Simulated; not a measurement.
# A film clamped to a substrate in TiOs

Computed with DFT r2SCAN, scalar-relativistic, plane waves, PAW. Settings: plane waves to 500 eV, k-mesh 16×16×16 (Γ-centred), Gaussian smearing 0.15 eV. Spin–orbit coupling is left out, which can shift energies with elements as heavy as these. No spin polarisation. Energies are free energies at this smearing, counted from the undisturbed cell; pressure is positive in compression.

Reference structure (as given, not relaxed at this level; it stands at 0.2 GPa, and it needn't be the usual structure):

```yaml
crystal:
  lattice:
    - [3.08000, 0.00000, 0.00000]
    - [0.00000, 3.08000, 0.00000]
    - [0.00000, 0.00000, 3.08000]
  atoms:
    - { symbol: Ti, position: [0.50000, 0.50000, 0.50000] }
    - { symbol: Os, position: [0.00000, 0.00000, 0.00000] }
```

The cell (2 atoms, V0 = 29.22 Å³) is strained by p along both x and y and by q along z, fractional coordinates fixed. τp = (1/V0) ∂E/∂p = (σxx + σyy)(1 + p)(1 + q) and τq = (1/V0) ∂E/∂q = σzz(1 + p)², with tension positive.

```csv
p,q,ΔE (meV/atom),τp (GPa),τq (GPa)
0.000,0.000,0.00,-0.39,-0.19
-0.050,0.000,168.54,-78.14,-17.87
0.050,0.000,127.81,52.95,11.76
0.000,-0.050,64.71,-16.23,-29.97
0.000,0.050,49.96,12.95,20.95
```

**Question.** Get the second derivatives of the energy density.

**Answer.** Central differences give A = ∂τp/∂p = 1311 GPa (C11 + C22 + 2 C12), C = ∂τq/∂q = 509 GPa (C33) and the cross term B = ∂τq/∂p = 296 GPa (C13 + C23); ∂τp/∂q = 292 GPa must equal B, and any difference shows higher-order terms. Steps this large leave an error of some per cent of A or C in all of these, which can swamp a small B. The ions are clamped. In a cubic crystal C11 = C = 509, C12 = B/2 = 148 GPa and A should be 2(C11 + C12) = 1315 GPa; the bulk modulus is (C11 + 2 C12)/3 = 269 GPa.

**Question.** A film of this crystal grows with z along the normal on a substrate that imposes p. How does its thickness respond, and what does the misfit cost?

**Answer.** Count p and q from the stress-free cell. A free surface needs τq = 0, so q = −(B/C) p = -0.58 p. The energy density left is (A − B²/C) p²/2 = M p², with the biaxial modulus M = 569 GPa; a misfit of 1 % costs 5.19 meV/atom, against 5.98 meV/atom if the thickness were held.

In a metal these slopes depend on the k mesh and the smearing.

Run times: 8 of the runs behind this (r2SCAN single point; inputs of 2 atoms) took 4.6 to 15 s of wall time each (median 14 s), on one thread of Arm Neoverse V1 (where recorded). Some hosts were shared, and the program was a development build.
